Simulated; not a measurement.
GaN: the effect of functional

Crystal: GaN.

```xyz
2
Lattice="0.0000 2.1771 2.1771 2.1771 0.0000 2.1771 2.1771 2.1771 0.0000" Properties=species:S:1:pos:R:3 pbc="T T T"
Ga    0.0000    0.0000    0.0000
N     2.1771    2.1771    2.1771
```

Measurements of this composition are mostly on another form, of space group No. 186.

The cell isn't the ideal one: volume scaled by 1.06.

Alike in all runs:

```yaml
Program: an electronic-structure code
Task: single point
Potentials_or_basis: all-electron LAPW, scalar-relativistic
Cutoff: 333 eV (chosen from the basis error)
Basis_error_allowed: 0.001 eV/atom
k_mesh: 11 × 11 × 11
Occupations: fermi-dirac, width 0.05 eV
Spin: no spin polarisation
```

**Question.** One run gave: gap on the mesh none; pressure -22.4 GPa. Which functional did it use?
A. r2SCAN
B. PBEsol
C. LDA

**Answer.** C.

```tsv
functional	gap on the mesh (eV)	pressure (GPa)
LDA	none	-22.4
PBEsol	0.14	-17.4
r2SCAN	0.69	-18.7
```

Caveats: an odd mesh through Γ misses points on the zone boundary, where band edges often lie (some runs).

A gap of «none» marks a metal or a gap under the smearing width.

Wall-clock times with 2 atoms in the input: LDA single point, 10 s; PBEsol single point, 10 s; r2SCAN single point, 14 s. They ran on one thread of Arm Neoverse V1. Each time covers all that its run computed. The hosts were shared, and the program was a development build.
